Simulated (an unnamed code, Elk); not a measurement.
# ThP: Fourier components of the all-electron density

```
Th P
1.0
     0.00000    2.91350    2.91350
     2.91350    0.00000    2.91350
     2.91350    2.91350    0.00000
Th P
1 1
Direct
  0.00000 0.00000 0.00000
  0.50000 0.50000 0.50000
```

Atoms are numbered in the order listed.

The cell is COD entry 2300553, as deposited and not checked against the literature; nothing was relaxed.

Spin–orbit coupling is left out, though it moves levels of the heavy atoms by tenths of an eV or more.

Level of theory: DFT, PBE, all-electron APW+lo, Dirac cores, scalar-relativistic bands (Elk 11.2.3 with local patches).

Numerical set-up: a Γ-centred 9×9×9 k mesh, Fermi–Dirac smearing of 0.0816 eV, R·Kmax = 8 on the mean sphere radius, lmax = 10, no spin polarisation; local orbitals for empty d or f shells were added to the species files; the unnamed code's LAPW agrees with Elk's plain run of this crystal in finding no gap (where the two part, Elk's levels and gaps are left out).

|F| is in electrons for the cell listed above (2 atoms), for atoms at rest (no thermal factor, no anomalous dispersion); h k l refer to that cell's reciprocal vectors, one member of each set of equal d and |F|.

| h k l | count | d (Å) | sin θ/λ (1/Å) | F modulus (e) |
| --- | --- | --- | --- | --- |
| 1 0 0 | 8 | 3.3642 | 0.149 | 67.59 |
| 1 0 1 | 6 | 2.9135 | 0.172 | 88.63 |
| 1 0 -1 | 12 | 2.0602 | 0.243 | 80.86 |
| 2 1 2 | 24 | 1.7569 | 0.285 | 59.46 |
| 0 2 0 | 8 | 1.6821 | 0.297 | 75.71 |
| 2 0 2 | 6 | 1.4567 | 0.343 | 71.94 |
| 1 3 1 | 24 | 1.3368 | 0.374 | 54.04 |
| 1 2 3 | 24 | 1.3030 | 0.384 | 68.82 |
| 3 3 2 | 24 | 1.1894 | 0.420 | ? |
| 3 0 2 | 24 | 1.1214 | 0.446 | 50.19 |
| 3 0 0 | 8 | 1.1214 | 0.446 | 50.23 |
| 0 2 -2 | 12 | 1.0301 | 0.485 | 61.89 |
| 1 -2 2 | 48 | 0.9849 | 0.508 | 47.27 |
| 0 3 3 | 6 | 0.9712 | 0.515 | 60.01 |
| 1 4 1 | 24 | 0.9712 | 0.515 | 60.05 |
| 3 4 1 | 24 | 0.9213 | 0.543 | ? |
| 3 -1 -1 | 24 | 0.8886 | 0.563 | 44.89 |
| 2 -2 -2 | 24 | 0.8785 | 0.569 | 56.78 |
| 4 4 4 | 8 | 0.8411 | 0.594 | 55.34 |
| 5 3 3 | 24 | 0.8159 | 0.613 | 42.88 |
| 4 0 3 | 24 | 0.8159 | 0.613 | 42.85 |
| 2 -1 -3 | 24 | 0.8081 | 0.619 | 53.98 |
| 5 4 3 | 48 | 0.7787 | 0.642 | 52.72 |
| 4 5 4 | 24 | 0.7586 | 0.659 | 41.13 |
| 3 -2 2 | 48 | 0.7586 | 0.659 | 41.13 |
| 0 4 4 | 6 | 0.7284 | 0.686 | ? |
| 5 3 5 | 24 | 0.7119 | 0.702 | 39.61 |
| 4 3 -1 | 24 | 0.7066 | 0.708 | 49.34 |
| 5 1 0 | 24 | 0.7066 | 0.708 | 49.35 |
| 0 3 -3 | 12 | 0.6867 | 0.728 | 48.35 |

**Question.** Fill in the row 3 4 1.

**Answer.** |F| = 58.33 e.

**Question.** Fill in the row 3 3 2.

**Answer.** |F| = 66.21 e.

**Question.** Fill in the row 0 4 4.

**Answer.** |F| = 50.39 e.

**Question.** What is F(000)?

**Answer.** The number of electrons in the cell, 105.

Wall-clock times with 2 atoms in the input: unnamed code, 47 s on one thread (processor not recorded). The unnamed code was a development build.
